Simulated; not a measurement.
**ZnS with oxygen replacing S: do the settings matter for the field gradients?**

This input was run with an electronic-structure code:

```yaml
crystal:
  lattice:
    - [7.624, 0.0, 0.0]
    - [-3.812, 6.6025776784, 0.0]
    - [0.0, 0.0, 18.68999]
  atoms:
    - { symbol: Zn, position: [0.0, 0.0, 0.0] }
    - { symbol: Zn, position: [0.0, 0.5, 0.0] }
    - { symbol: Zn, position: [0.5, 0.0, 0.0] }
    - { symbol: Zn, position: [0.5, 0.5, 0.0] }
    - { symbol: Zn, position: [0.0, 0.0, 0.5] }
    - { symbol: Zn, position: [0.0, 0.5, 0.5] }
    - { symbol: Zn, position: [0.5, 0.0, 0.5] }
    - { symbol: Zn, position: [0.5, 0.5, 0.5] }
    - { symbol: Zn, position: [0.1666666666, 0.3333333334, 0.16667] }
    - { symbol: Zn, position: [0.1666666666, 0.8333333334, 0.16667] }
    - { symbol: Zn, position: [0.6666666666, 0.3333333334, 0.16667] }
    - { symbol: Zn, position: [0.6666666666, 0.8333333334, 0.16667] }
    - { symbol: Zn, position: [0.3333333334, 0.1666666666, 0.66667] }
    - { symbol: Zn, position: [0.3333333334, 0.6666666666, 0.66667] }
    - { symbol: Zn, position: [0.8333333334, 0.1666666666, 0.66667] }
    - { symbol: Zn, position: [0.8333333334, 0.6666666666, 0.66667] }
    - { symbol: Zn, position: [0.3333333334, 0.1666666666, 0.33333] }
    - { symbol: Zn, position: [0.3333333334, 0.6666666666, 0.33333] }
    - { symbol: Zn, position: [0.8333333334, 0.1666666666, 0.33333] }
    - { symbol: Zn, position: [0.8333333334, 0.6666666666, 0.33333] }
    - { symbol: Zn, position: [0.1666666666, 0.3333333334, 0.83333] }
    - { symbol: Zn, position: [0.1666666666, 0.8333333334, 0.83333] }
    - { symbol: Zn, position: [0.6666666666, 0.3333333334, 0.83333] }
    - { symbol: Zn, position: [0.6666666666, 0.8333333334, 0.83333] }
    - { symbol: S, position: [0.0, 0.0, 0.125] }
    - { symbol: S, position: [0.0, 0.5, 0.125] }
    - { symbol: S, position: [0.5, 0.0, 0.125] }
    - { symbol: S, position: [0.5, 0.5, 0.125] }
    - { symbol: S, position: [0.0, 0.0, 0.625] }
    - { symbol: S, position: [0.0, 0.5, 0.625] }
    - { symbol: S, position: [0.5, 0.0, 0.625] }
    - { symbol: S, position: [0.5, 0.5, 0.625] }
    - { symbol: S, position: [0.1666666666, 0.3333333334, 0.29167] }
    - { symbol: S, position: [0.1666666666, 0.8333333334, 0.29167] }
    - { symbol: S, position: [0.6666666666, 0.3333333334, 0.29167] }
    - { symbol: S, position: [0.6666666666, 0.8333333334, 0.29167] }
    - { symbol: S, position: [0.3333333334, 0.1666666666, 0.79167] }
    - { symbol: S, position: [0.3333333334, 0.6666666666, 0.79167] }
    - { symbol: S, position: [0.8333333334, 0.1666666666, 0.79167] }
    - { symbol: S, position: [0.8333333334, 0.6666666666, 0.79167] }
    - { symbol: O, position: [0.3333333334, 0.1666666666, 0.45833] }
    - { symbol: S, position: [0.3333333334, 0.6666666666, 0.45833] }
    - { symbol: S, position: [0.8333333334, 0.1666666666, 0.45833] }
    - { symbol: S, position: [0.8333333334, 0.6666666666, 0.45833] }
    - { symbol: S, position: [0.1666666666, 0.3333333334, 0.95833] }
    - { symbol: S, position: [0.1666666666, 0.8333333334, 0.95833] }
    - { symbol: S, position: [0.6666666666, 0.3333333334, 0.95833] }
    - { symbol: S, position: [0.6666666666, 0.8333333334, 0.95833] }
kpoints:
  mp_grid: { grid: [3, 3, 1] }
scf:
  occupations: { method: fermi_dirac, width: 0.01 }
  initial_density: { chi_scale: 0.0 }
hamiltonian:
  xc: pbesol
  pseudopotentials: { kind: paw }
output:
  forces: true
  stress: true
  populations: true
  efg:
    quadrupole_moments_barn: { Zn: 0.122, S: -0.0694, O: -0.02558 }
    contact_densities: true
  write_density: true
  write_potential: true
  elf: true
  volumetric_format: npy
```

It converged. Of its output the block on the nuclei alone is shown, without the SCF iterations, energies, forces and stress (one atom of each set, the first 14 sets):

```
--- PAW observables at the nuclei: V_zz in 10²¹ V/m², potentials from the cell's mean, atoms counted from 1 ---
  atom   1  Zn V_zz =    -0.079886   η = 0.0210   by run symmetry: allowed   C_q = -0.2357 MHz
            electrostatic potential = -3941.314578 V   contact ρ = 166267.624875 e/Å³
  atom   2  Zn V_zz =    -0.038015   η = 0.0000   by run symmetry: allowed   C_q = -0.1121 MHz
            electrostatic potential = -3941.310186 V   contact ρ = 166267.628841 e/Å³
  atom   5  Zn V_zz =    +3.282579   η = 0.0510   by run symmetry: allowed   C_q = +9.6834 MHz
            electrostatic potential = -3941.527400 V   contact ρ = 166264.681292 e/Å³
  atom   6  Zn V_zz =    -0.043285   η = 0.0000   by run symmetry: allowed   C_q = -0.1277 MHz
            electrostatic potential = -3941.344111 V   contact ρ = 166267.547378 e/Å³
  atom   9  Zn V_zz =    +0.131049   η = 0.3901   by run symmetry: allowed   C_q = +0.3866 MHz
            electrostatic potential = -3941.321299 V   contact ρ = 166267.502747 e/Å³
  atom  12  Zn V_zz =    +0.066237   η = 0.0000   by run symmetry: allowed   C_q = +0.1954 MHz
            electrostatic potential = -3941.331827 V   contact ρ = 166267.501970 e/Å³
  atom  13  Zn V_zz =    +0.110821   η = 0.0000   by run symmetry: allowed   C_q = +0.3269 MHz
            electrostatic potential = -3941.347532 V   contact ρ = 166267.346259 e/Å³
  atom  14  Zn V_zz =    +0.104108   η = 0.0969   by run symmetry: allowed   C_q = +0.3071 MHz
            electrostatic potential = -3941.329255 V   contact ρ = 166267.537728 e/Å³
  atom  17  Zn V_zz =    +3.350788   η = 0.0000   by run symmetry: allowed   C_q = +9.8846 MHz
            electrostatic potential = -3941.546078 V   contact ρ = 166264.778288 e/Å³
  atom  18  Zn V_zz =    +0.046306   η = 0.4646   by run symmetry: allowed   C_q = +0.1366 MHz
            electrostatic potential = -3941.343156 V   contact ρ = 166267.617586 e/Å³
  atom  21  Zn V_zz =    +0.066907   η = 0.2557   by run symmetry: allowed   C_q = +0.1974 MHz
            electrostatic potential = -3941.317958 V   contact ρ = 166267.659031 e/Å³
  atom  24  Zn V_zz =    +0.064346   η = 0.0000   by run symmetry: allowed   C_q = +0.1898 MHz
            electrostatic potential = -3941.317581 V   contact ρ = 166267.658397 e/Å³
  atom  25  S  V_zz =    +0.165174   η = 0.1261   by run symmetry: allowed   C_q = -0.2772 MHz
            electrostatic potential = -1632.689988 V   contact ρ = 19698.041711 e/Å³
  atom  26  S  V_zz =    +0.186109   η = 0.0000   by run symmetry: allowed   C_q = -0.3123 MHz
            electrostatic potential = -1632.673587 V   contact ρ = 19698.055342 e/Å³
```

**Question.** Can these gradients be trusted, and how do they compare with a run on standard settings?

**Answer.** They agree with the standard run. Against the standard input the change is `hamiltonian.xc`: pbe → pbesol; `scf.initial_density.chi_scale`: not typed → 0.0. A site carries the number of its first atom; V_zz in 10²¹ V/m².

| site | V_zz standard | η standard | V_zz here | η here |
| --- | --- | --- | --- | --- |
| Zn5 | 3.31 | 0.05 | 3.28 | 0.05 |
| Zn9 | 0.13 | 0.38 | 0.13 | 0.39 |
| Zn13 | 0.11 | 0.00 | 0.11 | 0.00 |
| Zn14 | 0.10 | 0.12 | 0.10 | 0.10 |
| Zn17 | 3.38 | 0.00 | 3.35 | 0.00 |
| S26 | 0.18 | 0.00 | 0.19 | 0.00 |
| S29 | 0.51 | 0.20 | 0.51 | 0.20 |
| S33 | 0.49 | 0.02 | 0.49 | 0.01 |
| S36 | 0.070 | 0.00 | 0.075 | 0.00 |
| S38 | 0.062 | 0.06 | 0.067 | 0.07 |
| O | -0.099 | 0.00 | -0.10 | 0.00 |
| S42 | 0.86 | 0.16 | 0.85 | 0.16 |

No V_zz moves by more than 0.03. In per cent, |V_zz| changes by -1 on Zn, -1 on S (all sites that start above 0.5). The table leaves out 12 of the 24 sites, with |V_zz| up to 0.17; their tensors move by 0.01 at most along any direction. The statements above cover all sites. SCF iterations: 8 and 13.

On the reference run: The defect repeats with the cell of 48 atoms, so it feels its images: sites between two images don't show the values beside a lone defect, and zeros or small values of η there can come from the images' arrangement. S and Zn carry a gradient in the pure host already, so the values there aren't the defect's effect alone. The neighbours have not yet relaxed around the defect (largest force 1.4 eV/Å), so a real crystal will differ.

Of two timed runs behind this (inputs of 48 atoms), the shorter took 49 s of wall time and the longer 59 s, on 4 threads of Arm Neoverse V1. Launch command: `dft run input.yaml --threads 4 --pin off --max-ram 8192MiB --backend cpu --events-out ev --progress --plain --runs-dir out`. The machines were shared with other jobs. The program was a development build.
